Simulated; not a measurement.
ZrO2:

```
CELL_PARAMETERS angstrom
4.86771 0.00000 0.00000
0.00000 4.86771 0.00000
0.00000 0.00000 3.25880
ATOMIC_POSITIONS crystal
Zr 0.50000 0.50000 0.50000
Zr 0.00000 0.00000 0.00000
O 0.30560 0.69440 0.00000
O 0.80560 0.80560 0.50000
O 0.19440 0.19440 0.50000
O 0.69440 0.30560 0.00000
```

Measurements of this composition are mostly on another form, of space group No. 14.

Program: an electronic-structure code. Alike in all runs: task density of states; level PBEsol+U; potentials or basis built-in PAW; no spin polarisation; cell as given; k mesh 5 × 5 × 6; cutoff (eV) 420; smearing fermi-dirac 0.05 eV.

Task: Order these runs on this cell by their band gap on the k mesh, lowest first.
A. U Zr d U = 2 eV
B. U Zr d U = 3 eV
C. U Zr d U = 4 eV
D. U Zr d U = 8 eV
E. U Zr d U = 5 eV

Result: A (3.85 eV), B (4.00 eV), C (4.16 eV), E (4.32 eV), D (4.70 eV).

Caveats: odd divisions of the mesh miss points on the zone boundary, where band edges often lie, so the gap on the mesh can be too wide.

A k mesh can miss the band edges.

Run times: 5 timed runs behind this (inputs of 6 atoms) needed 5.1 to 5.8 s of wall time each (median 5.3 s), on 2 threads of Arm Neoverse V2. The hosts were shared with other jobs. The program was a development build.
